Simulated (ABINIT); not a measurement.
HfS2: band structure with TB-mBJ

**Experimental background.**

From “Stress-Tuned Optical Transitions in Layered 1T-MX2 (M= Hf, Zr, Sn; X= S, Se) Crystals”, 2022, arxiv:2210.12074, for a bulk crystal of HfS2: band gap 1.96 eV (indirect).

The system is HfS2.

```
CELL_PARAMETERS angstrom
3.63966 0.00000 0.00000
-1.81983 3.15204 0.00000
0.00000 0.00000 6.05556
ATOMIC_POSITIONS crystal
Hf 0.00000 0.00000 0.00000
S 0.33333 0.66667 0.23605
S 0.66667 0.33333 0.76395
```

The cell is a database's computed one.

| Item | Value |
| --- | --- |
| Program | ABINIT 10.8.3 (patched build) |
| Task | band structure |
| Functional | TB-mBJ |
| Potentials or basis | JTH PAW LDA v2.0 |
| Cutoff | 653 eV |
| k mesh | 7 × 7 × 4 |
| Occupations | fermi-dirac, width 0.05 eV |
| Spin | no spin polarisation |
| Fine-grid cutoff | 1251.72 eV |

```
Band gap on the k mesh                                : 2.02 eV, indirect (least direct gap 2.69 eV)
Band gap along the path                               : 1.97 eV, indirect (least direct gap 2.73 eV)
Valence electrons inside the program's atomic spheres : Hf 9.27; S 3.67
```

Levels at the corners of the path, in eV from the valence-band top:
```csv
point,band 8,band 9,band 10,band 11,band 12,band 13,band 14,band 15,band 16,band 17
Γ,-2.75,-2.75,-0.13,-0.13,-0.05,2.77,2.77,3.56,5.91,5.91
M,-2.69,-2.45,-2.13,-1.56,-1.25,2.08,4.89,4.92,6.83,7.17
K,-3.23,-3.23,-1.86,-1.86,-1.58,3.50,4.45,4.45,6.27,6.27
Γ,-2.75,-2.75,-0.13,-0.13,-0.05,2.77,2.77,3.56,5.91,5.91
A,-2.72,-2.72,-1.31,-0.21,-0.21,2.75,2.75,3.82,6.19,6.19
L,-3.06,-2.53,-2.09,-1.11,-0.86,1.97,4.86,4.97,6.49,6.86
H,-3.33,-3.33,-1.88,-1.67,-1.67,3.65,4.25,4.25,6.62,6.62
A,-2.72,-2.72,-1.31,-0.21,-0.21,2.75,2.75,3.82,6.19,6.19
```

Wall time 9.1 min on 1 thread of Arm Neoverse V2 (shared host), peak memory 0.21 GiB.

Against the measured gap of HfS2, 1.96 eV (indirect; quoted in “Stress-Tuned Optical Transitions in Layered 1T-MX2 (M= Hf, Zr, Sn; X= S, Se) Crystals”, 2022, arxiv:2210.12074), the calculated 1.97 eV is off by +0.01 eV. Spin-orbit coupling on Hf is left out. The value is that of TB-mBJ, without temperature or zero-point motion. The cell is a database's relaxed one, not the measured one, which moves gaps too.

Caveat: the constant c of TB-mBJ comes from the pseudo density here, which moves gaps by up to 0.3 eV between sets of potentials; spin-orbit coupling is left out, which moves the levels of the heavy elements.
